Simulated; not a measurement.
# TiSi: how the energy converges with the cutoff

TiSi, P1, a = 3.809 Å, b = 2.815 Å, c = 2.759 Å, α, β, γ = 80.4°, 89.8°, 89.9°. The program: PBEsol, PAW, cutoff varied, Γ-centred 8×10×10 mesh on 2 atoms, Gaussian smearing 0.10 eV; no spin polarisation. Single points at one geometry with displaced atoms, the cutoff alone changed; ΔE is the energy at zero smearing over the run at 600 eV. The runs up to 350 eV lie under the cutoff recommended for these PAW datasets.

| cutoff (eV) | ΔE (meV/atom) |
| --- | --- |
| 200 | 2836.75 |
| 250 | 526.61 |
| 300 | 79.02 |
| 350 | 7.44 |
| 420 | ? |

Question: Assume ΔE falls exponentially with the cutoff, fit y = ln ΔE against x, the cutoff in eV, to the other rows, and predict the missing value.

Answer: y = 7.950, 6.266, 4.370, 2.007. Means x = 275.0, y = 5.1483; Σ(Δx)² = 12500, ΣΔxΔy = -493.1; the slope is their ratio. y = 16.00 − 0.03945 x, a factor of ten per 58 eV. At 420 eV this gives ΔE = 0.57 meV/atom. The run gave 0.61, a ratio of 0.93. Between neighbouring rows the decay runs from a factor of ten per 49 eV to one per 68 eV, so one exponential is only a rough guide.

Cost: 6 runs of about 1.7 core-minutes in all, on Intel Xeon Processor @ 2.70GHz (shared hosts).